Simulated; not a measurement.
## What moves the field gradients of LuPO4?

Cell of run 1: a structure deposited in the COD (listed for 1273 K), atoms as given.

```cif
data_LuPO4
_symmetry_space_group_name_H-M 'I4_1/amd:1'
_symmetry_Int_Tables_number 141
_cell_length_a 6.8295
_cell_length_b 6.8295
_cell_length_c 5.9981
_cell_angle_alpha 90.000
_cell_angle_beta 90.000
_cell_angle_gamma 90.000
loop_
_atom_site_label
_atom_site_type_symbol
_atom_site_symmetry_multiplicity
_atom_site_Wyckoff_symbol
_atom_site_fract_x
_atom_site_fract_y
_atom_site_fract_z
Lu Lu 4 a 0.0000 0.5000 0.2500
P P 4 b 0.0000 0.0000 0.5000
O O 16 h 0.0000 0.1768 0.3431
```

One atom of each set is listed; the run and its k-mesh use a cell of 12 atoms with edges of 5.68, 5.68, 5.68 Å.

Relaxed positions (PBE, cell held):

Lu (0.0000, 0.5000, 0.2500)
P (0.0000, 0.0000, 0.5000)
O (0.0000, 0.1768, 0.3372)

All runs are DFT with the program (plane waves and PAW, scalar-relativistic unless spin–orbit coupling is named, Γ-centred meshes, Fermi–Dirac smearing where given) in this cell.

Run 1: PBE, gradients read without the response of the cores, atoms as given; 420 eV, 5×5×5 k-points, smearing 0.02 eV.
Run 2: PBE, gradients read without the response of the cores, atoms relaxed; 420 eV, 5×5×5 k-points, smearing 0.02 eV.
Run 3: r2SCAN, gradients read without the response of the cores, at the relaxed atoms; 500 eV, 5×5×5 k-points, smearing 0.02 eV.

```tsv
run	Lu V_zz (η)	P V_zz (η)	O V_zz (η)
1	-2.40 (0.00)	-0.52 (0.00)	9.06 (0.29)
2	?	?	?
3	-3.35 (0.00)	-1.01 (0.00)	9.86 (0.18)
```

V_zz in 10²¹ V/m².

Q: Estimate the row of run 2.

A: Lu: -3.93 (0.00); P: -0.83 (0.00); O: 9.65 (0.21). It lies nearest to run 3, from whose tensors on these sites it differs by 0.58 at most (largest principal value of the difference, on Lu). Taken one at a time, the positions of the atoms (as given or relaxed) move the tensors on these sites by up to 1.53 (largest principal value of the change, on Lu), the functional (r2SCAN with its higher cutoff) by 0.58 (Lu).

Without spin–orbit coupling the gradients at and beside Lu can be off by some per cent, at some sites by more. In runs 1, 3 the atoms aren't at the calculated equilibrium (largest force 1.2, 0.50 eV/Å).

Cost: 3 timed runs behind this (inputs of 12 atoms) took 4.7 to 15 s of wall time each, on one thread of AMD EPYC 9R45 (Zen 5). Launch command: `dft run input.yaml --threads 1 --pin off --max-ram 3072MiB --backend cpu --events-out ev --progress --plain --runs-dir out`. The hosts were shared, and the program was a development build.
